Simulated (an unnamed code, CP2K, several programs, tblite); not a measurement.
Energy against volume for RuAs2 (Pnnm) from a database of computed structures, at fixed shape and fractional coordinates, computed by several methods (PBE and r2SCAN, where shown, with plane waves in the unnamed code); the cell shown is that of r2SCAN. With free coordinates or axes held, a curve is too stiff, and on another method's shape its minimum isn't the method's own volume. The symmetry is Pnnm (No. 58, orthorhombic); a = 5.436 Å, b = 6.203 Å, c = 3.000 Å in the conventional setting, 16.86 Å³ an atom. As is surrounded by 3 Ru at 2.46–2.48 Å and 1 As at 2.49 Å; Ru is surrounded by 6 As at 2.46–2.48 Å. The values are computed, spin-unpolarised, and not measurements. Energies count from each curve's lowest point; fits are third-order Birch-Murnaghan.

```cif
data_structure
_symmetry_space_group_name_H-M 'Pnnm'
_symmetry_Int_Tables_number 58
_cell_length_a 5.4356
_cell_length_b 6.2025
_cell_length_c 3.0002
_cell_angle_alpha 90.000
_cell_angle_beta 90.000
_cell_angle_gamma 90.000
_cell_volume 101.15
loop_
_atom_site_label
_atom_site_type_symbol
_atom_site_symmetry_multiplicity
_atom_site_Wyckoff_symbol
_atom_site_fract_x
_atom_site_fract_y
_atom_site_fract_z
_atom_site_occupancy
As1 As 4 g 0.32914 0.86672 0.50000 1
Ru1 Ru 2 a 0.50000 0.50000 0.50000 1
```

Problem. PBE, on the shape of its own relaxed cell, gives
```csv
V (Å³/atom),E (meV/atom)
16.131,33.82
16.646,7.95
17.161,0.00
17.676,7.10
18.191,26.83
```
What equilibrium volume and bulk modulus follow?

Solution. V₀ = 17.16 Å³ an atom and B₀ = 156 GPa.

light PBE (260 eV, its own mesh), on the shape of the cell shown:
```
V (Å³/atom)  E (meV/atom)
     15.510        105.86
     16.184         51.68
     16.858          0.00
     17.533         39.76
     18.207         40.93
     18.881         90.51
```
The points scatter about a smooth fit, as a low cutoff and a light mesh can make them, so no fit is quoted.

Problem. PBE/DZVP (CP2K), on the shape of the cell shown, gives
```csv
V (Å³/atom),E (meV/atom)
14.835,226.93
15.847,66.70
16.858,0.00
17.870,0.14
18.881,48.06
```
What equilibrium volume and bulk modulus follow?

Solution. V₀ = 17.35 Å³ an atom and B₀ = 153 GPa.

Problem. GFN1-xTB (tblite), on the shape of the cell shown, as a cluster of 72 atoms at the zone centre, gives
```csv
V (Å³/atom),E (meV/atom)
14.835,15.11
15.847,0.00
16.858,44.96
17.870,128.86
18.881,238.11
```
What equilibrium volume and bulk modulus follow?

Solution. V₀ = 15.54 Å³ an atom and B₀ = 163 GPa.

PBE/SZV (CP2K), on the shape of the cell shown:

| V (Å³/atom) | E (meV/atom) |
| --- | --- |
| 14.835 | 437.77 |
| 15.847 | 196.94 |
| 16.858 | 61.87 |
| 17.870 | 3.21 |
| 18.881 | 0.00 |

The lowest point is an end point, so the minimum isn't bracketed.

Wall times, where recorded: PBE single point in the unnamed code (11 runs, 6 atoms), 1.3 to 9 s each on 2 threads. They ran on Arm Neoverse V1. The hosts were shared, and the unnamed code was a development build.
